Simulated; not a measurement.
Ti3AlC2, one structure, two calculations

Cell: an entry of the Crystallography Open Database (COD), ions relaxed with PBE at fixed cell.

Space group P6_3/mmc (No. 194); a = 3.0720, c = 18.7300 Å, γ = 120.00°.

```
site  Wyckoff  site symmetry       x       y       z
 Ti1       2a           -3m.  0.0000  0.0000  0.0000
 Ti3       4f            3m.  0.3333  0.6667  0.1267
  Al       2b           -6m2  0.0000  0.0000  0.2500
   C       4f            3m.  0.3333  0.6667  0.5693
```

One atom of each set is listed.

First run. Method: Kohn–Sham DFT, PBE, plane waves and PAW, scalar-relativistic, 420 eV cutoff, Γ-centred 12×12×2 k-points, Fermi–Dirac smearing 0.05 eV.

```json
{"site": "Ti1", "V_zz (10²¹ V/m²)": "-0.39", "η": "0.00"}
{"site": "Ti3", "V_zz (10²¹ V/m²)": "2.89", "η": "0.00"}
{"site": "Al", "V_zz (10²¹ V/m²)": "-4.36", "η": "0.00"}
{"site": "C", "V_zz (10²¹ V/m²)": "0.47", "η": "0.00"}
```

Second run. The same atoms and settings, except that the functional is r2SCAN and the cutoff is 500 eV.

(1) What does the second run give?

Answers

(1) 

```
site   V_zz     η  change of V_zz
 Ti1  -0.37  0.00           +0.02
 Ti3   2.75  0.00           -0.14
  Al  -4.27  0.00           +0.09
   C   0.47  0.00            0.00
```

The largest change of V_zz is on Ti3, from 2.89 to 2.75. In per cent, |V_zz| changes by -5 on Ti, -2 on Al (all sites that start above 2).

With no gap above 0.1 eV, as in a metal, the gradients converge slowly in k; expect changes of a tenth or more on a denser mesh.
For the second run: With these PAW files V_zz is typically within 2 to 3 % of all-electron values, but misses above 10 % occur on Al.

Timing: of two timed runs behind this (inputs of 12 atoms), the shorter took 32 s of wall time and the longer 50 s, on one thread of Intel Xeon Platinum 8488C (Sapphire Rapids). Launch command: `dft run input.yaml --threads 1 --pin off --max-ram 2560MiB --backend cpu --events-out ev --progress --plain --runs-dir out`. The hosts were shared with other jobs. The program was a development build.
